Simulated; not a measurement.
**Fixed-spin-moment curve of Fe3Pt**

Fe3Pt is taken as an experimental structure (space group Pm-3m), 4 atoms in the cell. Source: COD entry 1523353; the sample's temperature and pressure aren't taken into account, and it need not be the stable phase.

```
CELL_PARAMETERS angstrom
3.73000 0.00000 0.00000
0.00000 3.73000 0.00000
0.00000 0.00000 3.73000
ATOMIC_POSITIONS crystal
Fe 0.00000 0.50000 0.50000
Fe 0.50000 0.00000 0.50000
Fe 0.50000 0.50000 0.00000
Pt 0.00000 0.00000 0.00000
```

Numbers behind element symbols give the atom's place in this list.

Level of theory: DFT, r2SCAN, PAW, plane waves, scalar-relativistic.

| Setting | Value |
| --- | --- |
| Plane-wave cutoff | 500 eV |
| k-point mesh | 7×7×7 (Γ-centred) |
| Occupations | Fermi–Dirac smearing, 0.05 eV |

Site moments are integrals over atomic spheres and don't add up to the total.

r2SCAN tends to overstate moments and magnetic energies in itinerant metals.

The total moment of the cell is held fixed (separate Fermi levels for the two spins), shared at the start among the Fe atoms with one sign; no search for lower states follows. Energies are free energies per cell above the lowest run, the runs with a free moment included. Each row is one local solution, which need not be the lowest state at that M. The run at M = 0 starts without moments and gives the spin-unpolarised solution; a state with cancelling moments wasn't tried, and may lie lower.

The run at M = 6.97 μB took 17 s on 2 threads of x86-64 server CPU, with other jobs on the host, peak memory 0.65 GiB.

```tsv
fixed M (μB/cell)	F − F(lowest) (meV/cell)	moments of Fe1 Fe2 Fe3 Pt4 (μB)	absolute moment (μB)
0.00	3529	0.00 0.00 0.00 0.00	0.00
1.74	2585	0.59 0.59 0.59 -0.04	3.48
3.49	?	?	?
5.23	1676	1.90 1.90 1.90 -0.07	6.31
6.97	813	2.48 2.48 2.48 0.01	8.16
8.71	68	2.95 2.95 2.95 0.32	9.74
10.46	?	?	?
12.20	2228	3.67 3.67 3.67 0.92	12.24
13.94	5980	3.97 3.97 3.97 1.20	13.94
```

At M = 1.74 μB the absolute moment far exceeds M, as opposite spins partly cancel within or between atoms, so the M = 0 row needn't join the others.

(1) Fill in the row for M = 3.49 μB.

(2) Fill in the row for M = 10.46 μB.

(3) Where do runs with a free total moment end?

Answers

(1) 2315 meV; moments Fe1 1.26, Fe2 1.26, Fe3 1.26, Pt4 -0.07 μB; absolute moment 4.26 μB.

(2) 355 meV; moments Fe1 3.33, Fe2 3.33, Fe3 3.33, Pt4 0.60 μB; absolute moment 10.88 μB.

(3) “parallel moments scaled by 0.1, free total moment [Fe1 0.40, Fe2 0.40, Fe3 0.40 μB]” ends at 9.22 μB, 0 meV; “parallel moments, free total moment [Fe1 4.00, Fe2 4.00, Fe3 4.00 μB]” ends at 9.22 μB, 0 meV. No free run was started from opposed moments.
